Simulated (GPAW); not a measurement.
Wanted: an ASE script for a GPAW 26.7.0 run.

- Task: band structure
- Functional: r2SCAN
- Potentials or basis: GPAW PAW data sets (gpaw-data 1.2.1)
- Cutoff: 800 eV
- Basis: pw
- k mesh: 6 × 6 × 6
- Occupations: fermi-dirac, width 0.05 eV
- Spin: collinear spin, ferromagnetic start
- Starting moments: [0.0, 3.0, 3.0, 3.0, 0.0] μB
- Maxiter: 150
- Band path: GXMGRX,MR
- Band points: 80

The system is Cr3GaN.

```
Ga Cr N
1.0
     3.82920    0.00000    0.00000
     0.00000    3.82920    0.00000
     0.00000    0.00000    3.82920
Ga Cr N
1 3 1
Direct
  0.00000 0.00000 0.00000
  0.50000 0.50000 0.00000
  0.00000 0.50000 0.50000
  0.50000 0.00000 0.50000
  0.50000 0.50000 0.50000
```

The cell comes from a database or a generator and needn't be the stable form of this composition.

One way to write it, as run:

run.py

```python
from ase import Atoms
from ase.dft.bandgap import bandgap
from ase.io import write
from ase.units import GPa
from gpaw import GPAW, PW

atoms = Atoms(['Ga', 'Cr', 'Cr', 'Cr', 'N'],
              cell=[[3.829202, 0.0, 0.0],
                    [0.0, 3.829202, 0.0],
                    [0.0, 0.0, 3.829202]],
              scaled_positions=[[0.0, 0.0, 0.0],
                                [0.5, 0.5, 0.0],
                                [0.0, 0.5, 0.5],
                                [0.5, 0.0, 0.5],
                                [0.5, 0.5, 0.5]],
              pbc=True)
atoms.set_initial_magnetic_moments([0.0, 3.0, 3.0, 3.0, 0.0])

calc = GPAW(mode=PW(800),
            xc='MGGA_X_R2SCAN+MGGA_C_R2SCAN',
            kpts={'size': (6, 6, 6), 'gamma': True},
            occupations={'name': 'fermi-dirac', 'width': 0.05},
            nbands=30,
            convergence={'density': 1e-05, 'energy': 1e-05},
            maxiter=150,
            txt='gpaw.txt')
atoms.calc = calc
energy = atoms.get_potential_energy()
forces = atoms.get_forces()
stress = atoms.get_stress()
calc.write('gs.gpw')
write('result.traj', atoms)
print(f'Energy: {energy:.6f} eV')
print('Forces (eV/A):')
print(forces.round(4))
print('Stress (GPa):', (stress / GPa).round(3))
print('Moments:', calc.get_magnetic_moments().round(3))
print('Fermi level:', round(calc.get_fermi_level(), 4), 'eV')
print(f'Gap: {bandgap(calc)[0]:.4f} eV, direct: {bandgap(calc, direct=True)[0]:.4f} eV')

path = atoms.cell.bandpath('GXMGRX,MR', npoints=80, eps=1e-4)
bs_calc = calc.fixed_density(kpts=path, symmetry='off', nbands=45,
                             convergence={'bands': 'CBM+6.0', 'eigenstates': 1e-6}, txt='bands.txt')
bs = bs_calc.band_structure()
bs.write('bs.json')
print(f'Gap on the path: {bandgap(bs_calc)[0]:.4f} eV')
```

Potentials or basis: GPAW PAW data sets (gpaw-data 1.2.1), pw.

Command:

```bash
$ OMP_NUM_THREADS=1 python run.py
```

Results of the run:

```json
{
  "Pressure": "11.6 GPa",
  "Band gap along the path": "none (metal or under the smearing width)",
  "Net moment": "6.25 μB per cell",
  "Site moments": "Ga -0.15; Cr +2.04; N -0.09 μB"
}
```

Caveat: the PAW data sets were made with another functional, which shifts forces and pressure a little; only a ferromagnetic start was run, and an antiferromagnetic order may lie lower in energy.

Run time: 11 min on 1 thread of Arm Neoverse V2, on a shared host, peak memory 0.82 GiB.
